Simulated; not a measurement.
HfSi: competing structures

Method: DFT PBE, scalar-relativistic, plane waves, PAW. All cells share a 420 eV cutoff and Γ-centred k meshes spaced at most 0.3 Å⁻¹ (0.19 for metals, 2π included).

Temperature and zero-point effects are left out. Only the structures computed here compete, so a lower one can exist. For metals, differences of a few meV/atom aren't resolved. Spin–orbit coupling is left out. No run is spin-polarised.

| # | started from | space group | atoms | V (Å³/atom) | ΔE (meV/atom) | gap on mesh (eV) |
| --- | --- | --- | --- | --- | --- | --- |
| 1 | database cell | Pnma (No. 62) | 8 | 17.2 | 0 | 0.00 |
| 2 | cinnabar type, changed | Fm-3m (No. 225) | 2 | 19.2 | 251 | 0.00 |
| 3 | CuAu (L1_0) type | P4/mmm (No. 123) | 2 | 17.3 | 396 | 0.00 |
| 4 | AuCd (B19) type, changed | P4/mmm (No. 123) | 2 | 17.7 | 428 | 0.00 |
| 5 | caesium chloride type | Pm-3m (No. 221) | 2 | 17.8 | 569 | 0.00 |
| 6 | zinc blende type | F-43m (No. 216) | 2 | 27.8 | 1322 | 0.10 |

The lowest structure: Space group Pnma (No. 62), orthorhombic, a = 6.897 Å, b = 3.795 Å, c = 5.248 Å. Hf has 7 Si at 2.71–2.89 Å; around Si lie 2 Si at 2.47 Å and 7 Hf at 2.71–2.89 Å. Its energy against the elements is -0.81 eV/atom. The zero of energy is the lowest elemental structures computed at the same level; no fitted shifts are applied.

Space group Pnma (No. 62). a = 6.897 Å, b = 3.795 Å, c = 5.248 Å, α = 90.00°, β = 90.00°, γ = 90.00°
| atom | site | symmetry | x | y | z |
| --- | --- | --- | --- | --- | --- |
| Hf | 4c | .m. | 0.6757 | 0.2500 | 0.3736 |
| Si | 4c | .m. | 0.5431 | 0.2500 | 0.8599 |

The second: Space group Fm-3m (No. 225), cubic, a = 5.355 Å. Around Hf lie 6 Si at 2.68 Å; Si has 6 Hf at 2.68 Å.

Timing: 12 of the runs behind this (inputs of 2 to 8 atoms) took 1.4 s to 6.7 min of wall time each (median 63 s), on 1 to 8 threads of various AMD EPYC, Arm Neoverse and Intel Xeon processors (where recorded). Launch command of the longest: `dft run input.yaml --threads 1 --pin off --max-ram 2560MiB --backend cpu --events-out ev --progress --plain --runs-dir out`. Some hosts were shared, so the times are rough. The program was a development build.
